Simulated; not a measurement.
## Strain and the gap of Cs3Sb (Fm-3m)

Cs3Sb (Fm-3m) from a database of computed structures, relaxed with r2SCAN in a PAW code. It is cubic, Fm-3m (No. 225); conventional cell a = 9.215 Å, 48.90 Å³ an atom. Cs has 4 Cs at 3.99 Å and 4 Sb at 3.99 Å; Cs has 8 Cs at 3.99 Å; Sb has 8 Cs at 3.99 Å.

The axes x, y and z are those of this cell:
```yaml
crystal:
  lattice:
    - [0.00000, 4.60726, 4.60726]
    - [4.60726, 0.00000, 4.60726]
    - [4.60726, 4.60726, 0.00000]
  atoms:
    - { symbol: Cs, position: [0.75000, 0.75000, 0.75000] }
    - { symbol: Cs, position: [0.25000, 0.25000, 0.25000] }
    - { symbol: Cs, position: [0.50000, 0.50000, 0.50000] }
    - { symbol: Sb, position: [0.00000, 0.00000, 0.00000] }
```

Unstrained: With PBE the valence top lies at X and the conduction bottom at Γ, 0.752 eV higher; the smallest vertical gap, at Γ, is 1.148 eV. The r2SCAN gap is indirect, 1.282 eV (X to Γ), below the direct gap of 1.512 eV at X. HSE06 gives an indirect gap of 1.317 eV, from X to Γ; the least direct gap is 1.727 eV at Γ. Meshes: PBE 6×6×6, r2SCAN 6×6×6, HSE06 4×4×4. Strains are changes of length per length. After each strain the atoms were relaxed again with r2SCAN in this cell and within any symmetry left, so distortions that break it or need a larger cell weren't tested; points keep the names that they have in the unstrained zone. No spin polarisation and no zero-point or thermal motion.

Changes of the least gap in eV (an overlap counts as a negative gap):

| strain | volume change (%) | space group | PBE | r2SCAN | HSE06 | energy rise, r2SCAN (meV/atom) |
| --- | --- | --- | --- | --- | --- | --- |
| epitaxial -3.22 % in the xy plane, free normal strain +5.21 % | -1.5 | I4/mmm | -0.115 | -0.246 | -0.127 | 2.4 |
| uniaxial +2.4 % along y | +2.4 | I4/mmm | -0.097 | -0.119 | -0.112 | 1.0 |
| biaxial -4.33 % in x and y, z held | -8.5 | I4/mmm | +0.126 | -0.122 | +0.117 | 16.4 |
| uniaxial +5.98 % along x | +6.0 | I4/mmm | -0.245 | -0.301 | -0.283 | 6.4 |

Epitaxial -3.22 % in the xy plane, free normal strain +5.21 %. HSE06: the gap goes from 1.317 to 1.190 eV (-0.127 eV); the X points, equivalent before, split by 37 meV, and the valence top lies at those like (1/2, 1/2, 0). Stress change with r2SCAN, compression positive: xx +0.25, yy +0.25, zz +0.02 GPa.

Uniaxial +2.4 % along y, other directions held. HSE06: the gap goes from 1.317 to 1.205 eV (-0.112 eV). Stress change with r2SCAN, compression positive: xx -0.24, yy -0.31, zz -0.24 GPa.

Biaxial -4.33 % in x and y, z held. HSE06: the gap goes from 1.317 to 1.434 eV (+0.117 eV). Stress change with r2SCAN, compression positive: xx +1.33, yy +1.33, zz +1.21 GPa.

Uniaxial +5.98 % along x, other directions held. HSE06: the gap goes from 1.317 to 1.034 eV (-0.283 eV); the X points, equivalent before, split by 32 meV, and the valence top lies at those like (0, 1/2, 1/2). Stress change with r2SCAN, compression positive: xx -0.70, yy -0.55, zz -0.55 GPa.

Spin-orbit coupling is left out, which matters wherever the heavy atoms make up the band edges.

The meshes of the hybrids are coarse, so their gaps aren't converged to the digits shown.

Wall time of the runs with 4 atoms in the input: PBE single point (5 runs), 2 to 3.5 s each; r2SCAN single point (5 runs), 4.7 to 8.1 s each; HSE06 single point (5 runs), 1.7 to 1.9 min each. They ran on 4 threads of Arm Neoverse V1. Launch command: `dft run input.yaml --threads 4 --pin off --max-ram 4608MiB --backend cpu --events-out ev --progress --plain --runs-dir out`. Each time covers all that its run computed. The hosts were shared, and the program was a development build.
